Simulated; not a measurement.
## SCF settings study, VN

System: VN, a measured crystal structure (space group Fm-3m); the cell holds 2 atoms. The computed pressure is over 10 GPa in size, so the cell is far from the computed equilibrium volume (the chosen U may not suit it). Source: COD entry 1557477; it may be a high-temperature, high-pressure or metastable form.

```yaml
crystal:
  lattice:
    - [0.00000, 2.06640, 2.06640]
    - [2.06640, 0.00000, 2.06640]
    - [2.06640, 2.06640, 0.00000]
  atoms:
    - { symbol: V, position: [0.50000, 0.50000, 0.50000] }
    - { symbol: N, position: [0.00000, 0.00000, 0.00000] }
```

Numbers behind element symbols give the atom's place in this list.

The calculation used an electronic-structure code, DFT, PBE+U, PAW, plane waves, scalar-relativistic.

* Hubbard term (Dudarev form): U − J = 5.9 eV on V d, on Löwdin-orthonormalised all-electron atomic orbitals
* Plane-wave cutoff: 420 eV
* k-point mesh: 9×9×9 (Γ-centred)
* Occupations: Fermi–Dirac smearing, 0.02 eV
* Valence electrons: 18
* Spin: collinear, starting moments V1 2.00 μB

Site moments are integrals over atomic spheres and don't add up to the total.

The starting density is a sum of atomic densities. β is the mixing step of the charge; the magnetisation has a step of its own, which the program sets unless it is named.

A static U favours moments and orbital order; the result depends on U and need not be the measured state. With one magnetic atom in the cell its copies can only be parallel; orders in a larger cell may lie lower. Only one magnetic start was run, with no search, so the state need not be the lowest.

Command:
```sh
dft run input.yaml --threads 2 --pin off --max-ram 5120MiB --backend cpu --events-out ev --progress --plain --runs-dir out
```

Machine: 2 threads of Arm Neoverse V1 (shared host).

Each row changes the named settings. The search for lower states is off throughout, and rows that name a mixer don't switch to direct minimisation unless they say so. “A, then B” is a new run with the settings A changed by B. Counts include iterations that the program adds to test a close or to solve more bands, and some failed runs stop two short of their limit.

```tsv
settings	iteration limit	outcome	wall time (s)	result against the default run
default SCF settings	default	converged in 16 iterations	1.9	reference
linear mixing, β 0.05, no preconditioner	60	not converged after 60 iterations	2.8	slow
linear mixing, β 0.05, no preconditioner, then β raised to 0.5	60	not converged after 60 iterations	6	cycles
linear mixing, β 0.05, no preconditioner, then a switch to direct minimisation allowed after 20 iterations, with a limit of 60	60	converged in 41 iterations	3.9	the same free energy
linear mixing, β 0.05, no preconditioner, then iteration limit raised to 200	200	not converged after 200 iterations	7.9	slow
linear mixing, β 0.05, no preconditioner, then Kerker preconditioner added	60	not converged after 60 iterations	3	slow
Fermi–Dirac width 0.003 eV, no switch to direct minimisation	60	converged in 21 iterations	2	free energy shifted by +0.8 meV/atom, zero-width estimate shifted by +0.3 meV/atom, pressure 38.1 GPa against 38.0
cutoff 60 eV	60	converged in 14 iterations	0.87	free energy shifted by +190880 meV/atom, so these numbers say nothing of the material, pressure -3720.4 GPa against 38.0, moments V1 0.09 μB against V1 1.77, N2 -0.28
Broyden, β 0.3, preconditioner Kerker	60	converged in 17 iterations	1.7	the same free energy
Broyden, β 0.5, history 8, no preconditioner	60	converged in 18 iterations	1.8	the same free energy
direct minimisation	150	converged in 13 iterations	2.6	the same free energy
cutoff 120 eV	60	converged in 31 iterations	1.5	free energy shifted by +44399 meV/atom, so these numbers say nothing of the material, pressure 16.7 GPa against 38.0, moments V1 0.20 μB against V1 1.77, N2 -0.28
Fermi–Dirac width 0.0005 eV, no switch to direct minimisation	60	converged in 17 iterations	1.7	free energy shifted by +0.9 meV/atom, zero-width estimate shifted by +0.3 meV/atom, pressure 38.2 GPa against 38.0
Fermi–Dirac smearing, width 0.15 eV	60	converged in 16 iterations	1.7	free energy shifted by -24.8 meV/atom, zero-width estimate shifted by -0.8 meV/atom, pressure 38.3 GPa against 38.0
Broyden, β 0.3, preconditioner Kerker scaled by the density of states	60	converged in 18 iterations	1.8	the same free energy
```

With the default settings (MSR1 mixing, preconditioner none) the run converges, spin-polarised with opposed moments on main-group atoms, site moments V1 1.77, N2 -0.28 μB, total 2.00 μB per cell, no gap on the k-mesh. At the default threshold and band count the same state takes 13 iterations at best (“direct minimisation”) and 41 at worst (“linear mixing, β 0.05, no preconditioner, then a switch to direct minimisation allowed after 20 iterations, with a limit of 60”). 4 of 15 runs gave no result.
